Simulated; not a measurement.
# Yb: changes ranked by their effect on the pressure

```
CELL_PARAMETERS angstrom
3.87990 0.00000 0.00000
-1.93995 3.36009 0.00000
0.00000 0.00000 6.38590
ATOMIC_POSITIONS crystal
Yb 0.33333 0.66667 0.25000
Yb 0.66667 0.33333 0.75000
```

Atom numbers follow the list: Yb1, Yb2.

The cell is COD entry 1540221, as deposited and not checked against the literature; nothing was relaxed.

Where the f shell is localised, expect the real compound to differ from this run without U.

These are results of DFT, PBE, all-electron LAPW, scalar-relativistic, not measurements.

Sampling and basis: a Γ-centred 11×11×6 k mesh, Fermi–Dirac smearing of 0.03 eV, basis error target 0.5 meV/atom, no spin polarisation.

Spin–orbit coupling is off unless a change turns it on.

In this reference run the pressure is -2.1 GPa (positive in compression). Each change below is made alone, on the same k mesh, with fractional coordinates held unless an atom is moved; x, y and z are the Cartesian axes.

Task: Order the changes by the shift of the pressure, most negative first.
A. spin-orbit coupling on
B. volume scaled by 0.98
C. functional pbesol
D. functional r2scan
E. functional lda
F. no relativity

Result: E (-2.3 GPa), C (-1.1 GPa), A (-0.7 GPa), D (-0.3 GPa), B (+0.2 GPa), F (+4.5 GPa).

Cost: 7 timed runs behind this (inputs of 2 atoms) took 29 s to 10 min of wall time each (median 54 s), on one thread (processor not recorded). The program was a development build.
